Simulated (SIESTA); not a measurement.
Crystal: LaTaN2O.

```
Ta La O N
1.0
     3.98345   -4.03540    0.00000
     3.98345    4.03540    0.00000
    -3.95767    0.00000    4.15007
Ta La O N
2 2 2 4
Direct
  0.50000 0.00000 0.00000
  0.00000 0.50000 0.00000
  0.75043 0.75043 0.49309
  0.24957 0.24957 0.50691
  0.18911 0.81089 0.00000
  0.81089 0.18911 0.00000
  0.67445 0.67445 0.96852
  0.76880 0.23120 0.50000
  0.32555 0.32555 0.03148
  0.23120 0.76880 0.50000
```

The cell is a database's computed one.

```yaml
Program: SIESTA 5.4.2
Task: single point
Functional: PBEsol
Potentials_or_basis: PseudoDojo 0.4 standard (PBEsol files)
Basis: DZP (energy shift 0.003 Ry; two zetas on semicore shells)
Grid_cutoff: 800 Ry
Energy_shift: 0.003 Ry
k_mesh: 6 × 6 × 7
Occupations: fermi-dirac, width 0.05 eV
Spin: no spin polarisation
```

On this cell: pressure -0.9 GPa; largest force 0.343 eV/Å; band gap on the k mesh 0.56 eV, direct.

The same run follows on a disturbed copy (atoms moved at random, drawn with an rms of 0.05 Å):

```
CELL_PARAMETERS angstrom
3.98345 -4.03540 0.00000
3.98345 4.03540 0.00000
-3.95767 0.00000 4.15007
ATOMIC_POSITIONS crystal
Ta 0.50006 0.00155 0.00435
Ta 0.00199 0.49715 0.99016
La 0.75218 0.75423 0.49040
La 0.24609 0.24054 0.50316
O 0.18323 0.79648 0.99357
O 0.81570 0.18720 0.00827
N 0.67472 0.66880 0.96969
N 0.76704 0.22372 0.49235
N 0.32366 0.31960 0.03120
N 0.23248 0.75775 0.49877
```

Question: What does the disturbed cell give?

Answer: The energy moves by +11.4 meV/atom; pressure -0.4 GPa; largest force 1.724 eV/Å; band gap on the k mesh 0.60 eV, direct.

Forces in eV/Å, atoms in the order of the input:
```
Ta   0.580 -0.511 -1.045
Ta  -1.388  0.571  0.848
La  -0.317 -0.258  0.279
La   0.413  0.076 -0.229
O    0.973  0.135  0.127
O   -0.042  0.160 -0.376
N    0.215 -0.128  0.092
N   -0.336  0.118  0.551
N   -0.243 -0.184 -0.314
N    0.146  0.022  0.068
```

Stress tensor (GPa, compression positive):
```
-0.14  0.57  0.22
 0.57 -1.41 -0.24
 0.22 -0.24  0.47
```

Caveats: short orbitals over semicore shells can move pressures by several GPa; spin-orbit coupling is left out, which moves the levels of the heavy elements; an odd mesh through Γ misses points on the zone boundary, where band edges often lie; the basis of atomic orbitals isn't converged, which shifts pressures, moduli and gaps.

Cost: of two timed runs behind this (PBEsol single point; inputs of 10 atoms), the shorter took 8.8 min of wall time and the longer 9.7 min, on one thread of Intel Xeon Platinum 8175M (Skylake/Cascade Lake). Launch command: `siesta LaTaN2O.fdf > LaTaN2O.out 2>&1`. The hosts were shared with other jobs.
